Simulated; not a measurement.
The system is CuO (Tenorite).

```xyz
4
Lattice="2.3418 -1.7113 0.0000 2.3418 1.7113 0.0000 -0.8500 0.0000 5.0579" Properties=species:S:1:pos:R:3 pbc="T T T"
Cu    0.7459   -0.8557    2.5289
Cu    1.1709    0.8557    0.0000
O     1.7043    0.2793    3.7934
O     2.1293   -0.2793    1.2645
```

| Quantity | Value |
| --- | --- |
| Program | unnamed code |
| Task | relaxation of cell and atoms |
| Functional | r2SCAN |
| Potentials or basis | built-in PAW |
| Cutoff | 500 eV (not typed: the program's choice for these potentials) |
| k mesh | 10 × 10 × 5 |
| Occupations | fermi-dirac, width 0.05 eV |
| Spin | no spin polarisation |
| Hubbard terms | Cu d U = 5 eV |

At the start: volume 10.13 Å³/atom.

Where does the relaxation end?

It ends after 16 steps and the volume is 10.88 Å³/atom (+7.4 %); space group C2/c (No. 15, to 0.05 Å).

The path:
```tsv
step	energy change (eV)	largest force (eV/Å)	volume (Å³)
1	0.0000	0.1637	40.54
2	-0.0068	0.1427	40.90
3	-0.0204	0.0610	41.69
4	-0.0257	0.0142	42.42
5	-0.0321	0.0076	42.67
6	-0.0341	0.0010	42.93
7	-0.0344	0.0012	43.05
8	-0.0344	0.0014	43.12
9	-0.0344	0.0007	43.11
10	-0.0404	0.0009	43.11
11	-0.0417	0.0026	43.29
12	-0.0428	0.0394	43.48
13	-0.0431	0.0013	43.52
14	-0.0431	0.0003	43.55
15	-0.0431	0.0006	43.54
16	-0.0438	0.0007	43.54
```

Final structure:
```
Cu O
1.0
     2.06916   -2.03859    0.14204
     2.06916    2.03859    0.14204
    -0.44427    0.00000    5.13019
Cu O
2 2
Direct
  0.50000 0.00000 0.50000
  0.00000 0.50000 0.00000
  0.49453 0.50547 0.75000
  0.50547 0.49453 0.25000
```

Caveat: the plane-wave basis is chosen anew once the cell has moved, so the energies of steps on either side of that aren't comparable; the run has no spin polarisation; U without spin polarisation on a metal has little footing; the PAW data sets come from PBE, with cores solved anew for the run's functional, which leaves a small shift of forces and pressure.

Timing: the r2SCAN+U cell relaxation behind this (4 atoms in its input) took 4.2 min of wall time on 2 threads of Arm Neoverse V2, with a peak memory of 0.7 GiB. Launch command: `dft run input.yaml --threads 2 --pin off --max-ram 5632MiB --backend cpu --events-out ev --progress --plain --runs-dir out`. The host was shared, so the time is rough. The program was a development build.
